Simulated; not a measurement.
Computed properties of ZrNi

```xyz
4
Lattice="1.6340 -4.9685 0.0000 1.6340 4.9685 0.0000 0.0000 0.0000 4.1010" Properties=species:S:1:pos:R:3 pbc="T T T"
Zr    1.6340   -1.3822    1.0252
Zr    1.6340    1.3822    3.0758
Ni    1.6340   -4.1566    1.0252
Ni    1.6340    4.1566    3.0758
```

Atoms are numbered in the order listed.

The cell is COD entry 2310219, as deposited and not checked against the literature; nothing was relaxed.

Methods: DFT, PBE, all-electron LAPW, scalar-relativistic; DFT, PBE, PAW with the program's default frozen-core files, scalar-relativistic.

For LAPW: a Γ-centred 11×11×8 k mesh, Fermi–Dirac smearing of 0.05 eV, basis error target 1 meV/atom, spin-polarised from start moments Ni3 1.5, Ni4 1.5 μB (the moments died away, and the run ended non-magnetic). PAW takes a cutoff of 420 eV at this cell. The runs share mesh, smearing and spin set-up. Values come from LAPW unless marked.

```json
{
  "Pressure at this cell": "1.27 GPa",
  "Band gap": "none: bands cross the Fermi level, a metal",
  "Stress xx, yy, zz (compression positive)": "1.75, 1.45, 0.62 GPa",
  "Largest force": "0.098 eV/Å on Ni3",
  "Density of states at the Fermi level (0.2 eV bin)": "2.70 states/eV per cell",
  "Löwdin charges (with 0.52 e of the cell spilling out of the atomic basis, so their sizes and signs hang on that basis)": "Zr1 -0.06, Ni3 0.32 e",
  "Bader charges (from the PAW run)": "Zr1 +1.31, Ni3 -1.31 e",
  "Volume per atom": "112.3 bohr³"
}
```

Run times: of two timed runs behind this (inputs of 4 atoms), the shorter needed 64 s of wall time and the longer 4 min, on one thread (processor not recorded). The program was a development build.
